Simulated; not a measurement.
VClO:

```
CELL_PARAMETERS angstrom
3.30000 0.00000 0.00000
0.00000 3.78000 0.00000
0.00000 0.00000 7.91000
ATOMIC_POSITIONS crystal
V 0.50000 0.00000 0.88520
V 0.00000 0.50000 0.11480
Cl 0.00000 0.00000 0.67210
Cl 0.50000 0.50000 0.32790
O 0.00000 0.00000 0.04580
O 0.50000 0.50000 0.95420
```

| Quantity | Value |
| --- | --- |
| Program | unnamed code |
| Task | relaxation of cell and atoms |
| Functional | r2SCAN |
| Potentials or basis | built-in PAW |
| Cutoff | 500 eV (not typed: the program's choice for these potentials) |
| k mesh | 8 × 7 × 4 |
| Occupations | fermi-dirac, width 0.05 eV |
| Spin | collinear spin, ferromagnetic start |
| Starting moments | [2.0, 2.0, 0.0, 0.0, 0.0, 0.0] μB |

At the start: volume 16.44 Å³/atom.

Where does the relaxation end?

It ends after 7 steps and the volume is 17.05 Å³/atom (+3.7 %); space group Pmmn (No. 59, to 0.05 Å); moment 4.00 μB per cell.

The path:
```
step  energy change (eV)  largest force (eV/Å)  volume (Å³)
   1              0.0000                0.1168        98.67
   2             -0.0099                0.1123       101.51
   3             -0.0134                0.0712       102.06
   4             -0.0142                0.0330       102.33
   5             -0.0144                0.0073       102.28
   6             -0.0144                0.0017       102.32
   7             -0.0158                0.0016       102.32
```

Final structure:
```xyz
6
Lattice="3.3314 0.0000 0.0000 0.0000 3.7491 0.0000 0.0000 0.0000 8.1925" Properties=species:S:1:pos:R:3 pbc="T T T"
V     1.6657    0.0000    7.2717
V     0.0000    1.8745    0.9208
Cl    0.0000    0.0000    5.5785
Cl    1.6657    1.8745    2.6140
O     0.0000    0.0000    0.3423
O     1.6657    1.8745    7.8503
```

Caveat: the magnetic or orbital state may not be the lowest; the plane-wave basis is chosen anew once the cell has moved, so the energies of steps on either side of that aren't comparable; the PAW data sets come from PBE, with cores solved anew for the run's functional, which leaves a small shift of forces and pressure.

Run time: the r2SCAN cell relaxation behind this (6 atoms in its input) needed 5 min (wall time) on 2 threads of Arm Neoverse V2, with a peak memory of 0.88 GiB. Launch command: `dft run input.yaml --threads 2 --pin off --max-ram 5632MiB --backend cpu --events-out ev --progress --plain --runs-dir out`. The host was shared, and the program was a development build.
